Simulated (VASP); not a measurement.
Wanted: an ASE script for a VASP 6.6.1 run.

```yaml
Task: relaxation of cell and atoms
Functional: PBE
Dispersion: TS
Potentials_or_basis: VASP PAW PBE potentials, release 64 (Ge_d, Ca_sv, O)
Cutoff: 600 eV
k_mesh: 6 × 6 × 6
Occupations: gaussian, width 0.01 eV
Spin: no spin polarisation
Optimiser: BFGS
Further_INCAR_settings: ALGO = Normal; EDIFF = 1.00e-06
```

The system is Ca3GeO.

```
Ge Ca O
1.0
     4.38909    0.00000    0.00000
     0.00000    4.38909    0.00000
     0.00000    0.00000    4.38909
Ge Ca O
1 3 1
Direct
  0.00000 0.00000 0.00000
  0.50000 0.00000 0.50000
  0.50000 0.50000 0.00000
  0.00000 0.50000 0.50000
  0.50000 0.50000 0.50000
```

The cell isn't the ideal one: volume scaled by 0.8.

The input as run:

run.py

```python
from ase.calculators.vasp import Vasp
from ase.filters import FrechetCellFilter
from ase.optimize import BFGS
from ase.spacegroup import crystal

atoms = crystal(
    ['Ge', 'Ca', 'O'],
    basis=[[0.0, 0.0, 0.0], [0.5, 0.0, 0.5], [0.5, 0.5, 0.5]],
    spacegroup=221,
    setting=1,
    cellpar=[4.3890864, 4.3890864, 4.3890864, 90.0, 90.0, 90.0],
    primitive_cell=True,
)
calc = Vasp(
    directory='calc',
    xc='pbe',
    pp='PBE',
    setups='recommended',
    prec='Accurate',
    encut=600,
    ediff=1e-06,
    ismear=0,
    sigma=0.01,
    lreal=False,
    lasph=True,
    nelm=60,
    algo='Normal',
    isif=2,
    lwave=False,
    lcharg=False,
    ivdw=2,
    kpts=[6, 6, 6],
    gamma=True,
)
atoms.calc = calc
opt = BFGS(FrechetCellFilter(atoms), trajectory='relax.traj')
converged = opt.run(fmax=0.02, steps=40)
print('converged:', converged)

print('energy (eV):', atoms.get_potential_energy())
print('free energy (eV):', atoms.get_potential_energy(force_consistent=True))
print('forces (eV/A):')
print(atoms.get_forces())
print('stress (eV/A^3, Voigt):', atoms.get_stress())
print('Fermi level (eV):', calc.get_fermi_level())
print('cell (A, degrees):', atoms.cell.cellpar())
print('volume (A^3):', atoms.get_volume())
print('scaled positions:')
print(atoms.get_scaled_positions())
```

Potentials or basis: VASP PAW PBE potentials, release 64 (Ge_d, Ca_sv, O).

Command:

```bash
$ python run.py
```

Results of the run:

* Relaxed volume: 19.21 Å³/atom
* Relaxed cell: a = 4.580 Å, b = 4.580 Å, c = 4.580 Å, α = 90.00°, β = 90.00°, γ = 90.00°
* Space group after relaxing (to 0.05 Å): Pm-3m (No. 221)
* Energy gained by relaxing: 78.0 meV/atom
* Ionic steps: 4
* Pressure after relaxing: 0.1 GPa
* Band gap on the k mesh: none (metal or under the smearing width)
* Hirshfeld charges: Ge -0.14; Ca +0.17; O -0.37 e
* Dispersion energy per atom: -0.700 eV

Caveat: atom-pairwise D2, TS and ULG terms overbind metals; pairwise dispersion overbinds metals, which lowers pressure and volume.

It took 2.5 min on 1 thread of Intel(R) Xeon(R) 6975P-C (Granite Rapids) (shared host), peak memory 0.28 GiB.
